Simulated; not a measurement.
## Compressing YOs$_{2}$Si$_{2}$: a fit and a missing row

YOs$_{2}$Si$_{2}$, I4/mmm, a = 4.127 Å, c = 9.638 Å. The structure is a COD entry; whether it is the stable form wasn't checked. The program: PBEsol, PAW, 420 eV, Γ-centred 12×12×12 mesh on 5 atoms, Gaussian smearing 0.10 eV; no spin polarisation. Shape and atoms are relaxed at each volume; pressure is positive in compression.

```
V (Å³/atom) P (GPa)
     15.430        ?
     15.922     5.88
     16.415    -0.01
     16.907    -4.98
     17.400    -9.08
```

Q: Take V0 = 16.415 Å³/atom, count pressures from its P0 = -0.01 GPa, fit the third-order Birch–Murnaghan form to the other rows, and predict the missing pressure.

A: With the Eulerian strain f = ½[(V0/V)^(2/3) − 1] and y = (P − P0)/[3f(1 + 2f)^(5/2)], the form is the line y = B0 + 1.5 B0 (B0′ − 4) f. Rows (f, y): 0.01027, 181.7; -0.00975, 178.5; -0.01905, 174.9. Means f = -0.006177, y = 178.37; Σ(Δf)² = 0.0004490, ΣΔfΔy = 0.09897; the slope is their ratio. y = 179.7 + 220.4 f GPa, so B0 = 179.7 GPa and B0′ = 4 + 2 × (220.4)/(3 × 179.7) = 4.82. At V = 15.430, f = 0.02106, y = 184.34 and P = 12.90 GPa. The run gave 12.87 GPa, so the fit is 0.03 GPa too high, within twice the rms miss on the fitted rows (0.02 GPa). The form still works here, 33 % of the fitted range beyond its end.

Spin–orbit coupling is left out, which can shift energies with elements as heavy as these.

Cost: 5 runs of about 7.3 core-minutes in all, on Arm Neoverse V2 (shared hosts).